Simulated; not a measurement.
Runs of the program on NbW. Symmetry: Cmmm, No. 65, orthorhombic system. Conventional cell: a = 3.235 Å, b = 4.547 Å, c = 4.598 Å, α = 90.00°, β = 90.00°, γ = 90.00°. W (site symmetry mmm) has 4 W at 2.79 Å and 4 Nb at 2.81 Å as nearest neighbours. Around Nb (site symmetry mmm) lie 4 Nb at 2.79 Å and 4 W at 2.81 Å. The cell comes from a database or a generator and needn't be the stable form of this composition.

| level | gap on the mesh (eV) | pressure (GPa) | relaxed volume (Å³/atom) |
| --- | --- | --- | --- |
| PBEsol+D3(BJ)-ATM | none | 0.0 | 16.05 |
| PBEsol+D3(BJ) | none | 0.0 | 15.94 |
| PBEsol | none | 0.0 | 16.43 |
| PBEsol+D4 | none | 0.0 | (a) |

Alike in all rows: task relaxation of cell and atoms; potentials or basis built-in PAW; no spin polarisation; cell relaxed; k mesh 10 × 10 × 6; cutoff (eV) 420; smearing fermi-dirac 0.05 eV.

Problem. Fill in the values left out.

Solution. (a) 16.25.

Caveats: the plane-wave basis is chosen anew once the cell has moved, so the energies of steps on either side of that aren't comparable; the PAW data sets come from PBE, with cores solved anew for the run's functional, which leaves a small shift of forces and pressure; pairwise dispersion overbinds metals, which lowers pressure and volume (some runs).

A k mesh can miss the band edges, and the runs leave out spin-orbit coupling on Nb, W.

A gap of «none» marks a metal or a gap under the smearing width.

Run times: 4 timed runs behind this (inputs of 2 atoms) took 15 to 17 s of wall time each, on 2 threads of Arm Neoverse V1. For example: PBEsol cell relaxation, 15 s; PBEsol+D4 cell relaxation, 15 s; PBEsol+D3(BJ) cell relaxation, 17 s. This isn't a like-for-like benchmark. The hosts were shared with other jobs. The program was a development build.
